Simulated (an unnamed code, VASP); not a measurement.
# Ta4HC2: VASP beside the unnamed code

```
Ta C H
1.0
     3.12161    0.00000    0.00000
    -1.56081    2.70339    0.00000
     0.00000    0.00000   26.47107
Ta C H
4 2 1
Direct
  0.66667 0.33333 0.32111
  0.33333 0.66667 0.41591
  0.66668 0.33337 0.50968
  0.33341 0.66683 0.60208
  0.00000 0.00000 0.36851
  0.00005 0.00010 0.55559
  0.66674 0.33348 0.63953
```

Alike in both runs: functional PBE; k mesh 9 × 9 × 1; occupations gaussian, width 0.1 eV; no spin polarisation.

The unnamed code relaxed the structure, and its values are those at the end. VASP's run is a single point on that final structure, the one shown.

|  | VASP | unnamed code |
| --- | --- | --- |
| version | VASP 6.6.1 | unnamed code |
| potentials or method | VASP PAW PBE potentials, release 64 (Ta_pv, C, H) | scalar-relativistic, plane waves, PAW |
| plane-wave cutoff (eV) | 520 | 420 |
| valence electrons in the cell | 53 | 61 |

The unnamed code gave:

* gap on the k mesh at the Fermi level (eV): none
* rms of the force components (eV/Å): 0.161

Problem. What did VASP give for the same quantities?

Solution. gap on the k mesh at the Fermi level (eV): none; rms of the force components (eV/Å): 0.152.

A gap of «none» marks a metal or a gap that the smearing closes. The functional is the same, so the differences come from potentials, cutoffs and numerics. The two sets of potentials don't hold the same shells in valence.

Spin-orbit coupling is left out, which matters for the levels of Ta.
